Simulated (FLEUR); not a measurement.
# HoSb under changes of volume

One of the cells (28.793 Å³/atom); the others are scaled copies at fixed shape and fractional positions:

```xyz
2
Lattice="0.0000 3.0650 3.0650 3.0650 0.0000 3.0650 3.0650 3.0650 0.0000" Properties=species:S:1:pos:R:3 pbc="T T T"
Ho    0.0000    0.0000    0.0000
Sb    3.0650    3.0650    3.0650
```

```yaml
Program: FLEUR MaX-R8.1 (later development tree)
Functional: LDA
Potentials_or_basis: all-electron
Basis: FLAPW
Kmax: 4.1 1/bohr
k_mesh: 8 × 8 × 8
Occupations: fermi-dirac, width 0.05 eV
Spin: collinear spin, ferromagnetic start
Starting_moments: "[4.0, 0.0] μB"
```

```tsv
volume (Å³/atom)	energy over the lowest point (meV/atom)	moment (μB per cell)
27.066	2.31	3.77
27.642	0.00	3.76
28.793	7.81	3.76
29.945	29.77	3.75
30.521	?	?
```

Task: What does the run at 30.521 Å³/atom give?

Result: Energy over the lowest point 45.11 meV/atom; moment 3.75 μB per cell.

Worked out: A Birch-Murnaghan fit of order 2 (a polynomial in V^(-2/3)) to the other rows has its minimum at 27.66 Å³/atom with B0 = V·E''(V) = 58 GPa. It gives 45.18 meV/atom at 30.521 Å³/atom, against the run's 45.11. A straight line through the other rows of the moment, of slope -0.00589 μB per Å³/atom, extrapolates to 3.75 μB, against the run's 3.75.

Energies are extrapolated to zero smearing.

Caveats: the magnetic or orbital state may not be the lowest; without U or exact exchange the f levels are misplaced, which can close gaps and shift moments and volumes.

Time and hardware: 5 timed runs behind this (LDA equation of state; inputs of 2 atoms) took 3.2 to 4.2 min of wall time each (median 3.9 min), on one thread of Arm Neoverse V1. Launch command: `inpgen -f crystal.txt -profile fastHighL; fleur_MPI`. The hosts were shared, so the times are rough.
